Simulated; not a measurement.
Strain response of YSb

Computed with an electronic-structure code, DFT PBE, scalar-relativistic, plane waves, PAW. Run with 420 eV cutoff, 10×10×8 k-mesh, Gaussian smearing of 0.10 eV, no spin polarisation.

Starting point, cell and atoms relaxed:

```
Y Sb
1.0
     3.10215    3.10215    0.00000
    -3.10215    3.10215    0.00000
     0.00000    0.00000    6.20431
Y Sb
2 2
Direct
  0.50000 0.50000 0.00000
  0.00000 0.00000 0.50000
  0.00000 0.00000 0.00000
  0.50000 0.50000 0.50000
```

Deformation: uniaxial strain along a, with the lengths of b and c and the atoms relaxed and the angles held, all within the symmetry that the strain leaves. Energies are extrapolated to zero smearing.

```tsv
strain (%)	ΔE (meV/atom)	a (Å)	b (Å)	c (Å)
-6.0	25.3	4.124	4.539	6.221
-4.0	11.2	4.212	4.487	6.216
-2.0	2.8	4.299	4.437	6.210
+0.0	0.0	4.387	4.387	6.204
+2.0	2.6	4.475	4.342	6.197
+4.0	10.4	4.563	4.297	6.187
+6.0	23.2	4.650	4.256	6.177
```

(1) What stiffness (1/V) d²E/dε² at zero strain does a cubic fit over all points give?

(2) How does the free axis b answer a small strain?

Answers

(1) A cubic fit gives (1/V) d²E/dε² = 72 GPa at zero strain (Young's modulus along this axis, angles held).

(2) Between the innermost points its strain is -0.54 times the applied one.

Wall times with 4 atoms in the input, where recorded: PBE single point, 8.8 s; PBE cell relaxation (6 runs), 66 to 83 s each. They ran on one thread (processor not recorded). Launch command: `dft run input.yaml --threads 1 --pin off --max-ram 1331MiB --backend cpu --events-out ev --progress --plain --runs-dir out`. This isn't a like-for-like benchmark. The program was a development build.
